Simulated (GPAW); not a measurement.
Here is a GPAW 26.7.0 calculation.

Contents of run.py:

```python
from ase import Atoms
from ase.eos import EquationOfState
from ase.io import Trajectory
from ase.units import GPa
from gpaw import GPAW, PW, setup_paths

setup_paths.insert(0, '.')

atoms = Atoms(['Pt', 'Sn', 'Sn'],
              cell=[[0.0, 3.2125, 3.2125],
                    [3.2125, 0.0, 3.2125],
                    [3.2125, 3.2125, 0.0]],
              scaled_positions=[[0.0, 0.0, 0.0],
                                [0.75, 0.75, 0.75],
                                [0.25, 0.25, 0.25]],
              pbc=True)

traj = Trajectory('eos.traj', 'w')
volumes, energies = [], []
for x in [0.94, 0.96, 0.98, 1.0, 1.02, 1.04, 1.06]:
    a = atoms.copy()
    a.set_cell(atoms.cell * x**(1 / 3), scale_atoms=True)
    calc = GPAW(mode=PW(600),
                xc='PBEsol',
                kpts={'size': (7, 7, 7), 'gamma': True},
                occupations={'name': 'fermi-dirac', 'width': 0.05},
                nbands=36,
                convergence={'density': 1e-05, 'energy': 1e-05},
                maxiter=150,
                txt=f'eos-{x:.2f}.txt')
    a.calc = calc
    energies.append(a.get_potential_energy(force_consistent=True))
    volumes.append(a.get_volume())
    p = -a.get_stress()[:3].mean() / GPa
    calc.write(f'eos-{x:.2f}.gpw')
    traj.write(a)
    print(f'{x:.2f} {volumes[-1]:10.4f} A^3 {energies[-1]:14.6f} eV {p:9.3f} GPa', flush=True)

v0, e0, B = EquationOfState(volumes, energies, eos='birchmurnaghan').fit()
print(f'V0 = {v0:.4f} A^3, E0 = {e0:.6f} eV, B0 = {B / GPa:.2f} GPa')
```

Potentials or basis: PAW data sets generated in the run's folder for this functional, pw.

Command:

```bash
$ gpaw-setup -f PBEsol Pt Sn
$ OMP_NUM_THREADS=1 python run.py
```

What does it give for the pressure derivative of the bulk modulus?

4.9.

Predict the equilibrium volume.

22.37 Å³/atom.

Energy against volume, from the lowest point:
```csv
volume (Å³/atom),energy (meV/atom)
20.776,44.32
21.218,21.92
21.660,7.63
22.102,0.59
22.544,0.00
22.986,5.14
23.428,15.34
```

Spin-orbit coupling is left out, which matters for the levels of Pt. Zero-point motion and thermal expansion aren't in these numbers.

Run time: the PBEsol equation of state behind this (3 atoms in its input) took 3.7 min (wall time) on one thread of Arm Neoverse V2. The host was shared with other jobs.
